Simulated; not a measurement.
Geometry optimisation, DFT PBEsol, scalar-relativistic, plane waves, PAW.

The input (input.yaml):

```yaml
crystal:
  lattice:
    - [8.315576, 0.0, 0.0]
    - [0.0, 5.88, 0.0]
    - [0.0, 0.0, 19.236682]
  atoms:
    - { symbol: In, position: [0.0, 0.0, 0.051984] }
    - { symbol: P, position: [0.0, 0.25, 0.1600533] }
    - { symbol: In, position: [0.75, 0.5, 0.1600533] }
    - { symbol: P, position: [0.25, 0.75, 0.051984] }
    - { symbol: In, position: [0.25, 0.5, 0.1600533] }
    - { symbol: P, position: [0.75, 0.75, 0.051984] }
    - { symbol: In, position: [0.5, 0.0, 0.051984] }
    - { symbol: P, position: [0.5, 0.25, 0.1600533] }
    - { symbol: In, position: [0.5, 0.0, 0.2681225] }
    - { symbol: P, position: [0.5, 0.25, 0.3761918] }
    - { symbol: In, position: [0.25, 0.5, 0.3761918] }
    - { symbol: P, position: [0.75, 0.75, 0.2681225] }
    - { symbol: In, position: [0.75, 0.5, 0.3761918] }
    - { symbol: P, position: [0.25, 0.75, 0.2681225] }
    - { symbol: In, position: [0.0, 0.0, 0.2681225] }
    - { symbol: P, position: [0.0, 0.25, 0.3761918] }
    - { symbol: "N", position: [0.3723474, 0.8586892, 0.3600767] }
    - { symbol: H, position: [0.3116388, 0.9642341, 0.3912672] }
    - { symbol: H, position: [0.433056, 0.7531443, 0.3912672] }
basis:
  ecutwfc: 420.0
kpoints:
  mp_grid: { grid: [3, 4, 1] }
hamiltonian:
  xc: pbesol
  pseudopotentials: { kind: paw, paw: { folder: soft_1 } }
scf:
  occupations: { method: gaussian, width: 0.15 }
  lower_state_search: "off"
relax:
  f_tol: 0.03
  max_steps: 60
  adjacent_minimum: "off"
  constraints: [{ sites: [0, 3, 5, 6] }]
```

Command:

```bash
$ dft run input.yaml --threads 4 --pin off --max-ram 10240MiB --backend cpu --events-out ev --progress --plain --runs-dir out
```

Problem. Where does it end, and by what steps?

Solution. The forces met the threshold. Limits of this set-up: coarse k mesh, thin slab, slab without dipole correction, odd electron count without spin, PAW files made for another functional, a typed lattice constant that wasn't relaxed here. After 15 steps the energy has fallen by 2.955 eV; N17 moved furthest, 2.10 Å. Parted: In9–N17 (2.22 → 4.37 Å).

```
step  energy less start (eV)  largest force component (eV/Å)  accepted
   0                  0.0000                           1.916       yes
   1                 -0.9463                           0.915       yes
   2                 -1.4559                           1.148       yes
   3                 -1.7879                           1.356       yes
   4                 -2.0867                           1.699       yes
   5                 -2.3033                           1.814       yes
   6                 -2.4922                           1.329       yes
   7                 -2.6293                           0.724       yes
   8                 -2.7232                           0.558       yes
   9                 -2.7938                           0.847       yes
  10                 -2.8727                           0.556       yes
  11                 -2.9202                           0.157       yes
  12                 -2.9418                           0.117       yes
  13                 -2.9524                           0.125       yes
  14                 -2.9543                           0.058       yes
  15                 -2.9549                           0.023       yes
```

```xyz
19
Lattice="8.3156 0.0000 0.0000 0.0000 5.8800 0.0000 0.0000 0.0000 19.2367" Properties=species:S:1:pos:R:3
In 0.000 0.000 1.000
P -0.013 1.676 2.978
In 6.244 3.202 3.191
P 2.079 4.410 1.000
In 2.087 3.111 3.149
P 6.237 4.410 1.000
In 4.158 0.000 1.000
P 4.186 1.676 2.980
In 4.126 0.278 5.182
P 4.128 1.557 7.364
In 2.105 3.103 7.235
P 6.249 4.699 5.233
In 6.255 2.749 6.842
P 2.091 4.627 5.144
In 0.056 0.276 5.177
P 0.070 1.563 7.355
N 2.101 4.571 8.715
H 1.291 5.203 8.721
H 2.943 5.156 8.779
```

Whether the end is a true minimum wasn't checked by a vibrational analysis.

Time of the run: 6.4 min on 4 threads of Intel(R) Xeon(R) Processor @ 2.50GHz (Skylake/Cascade Lake), with other jobs on the host, peak memory 2 GiB.
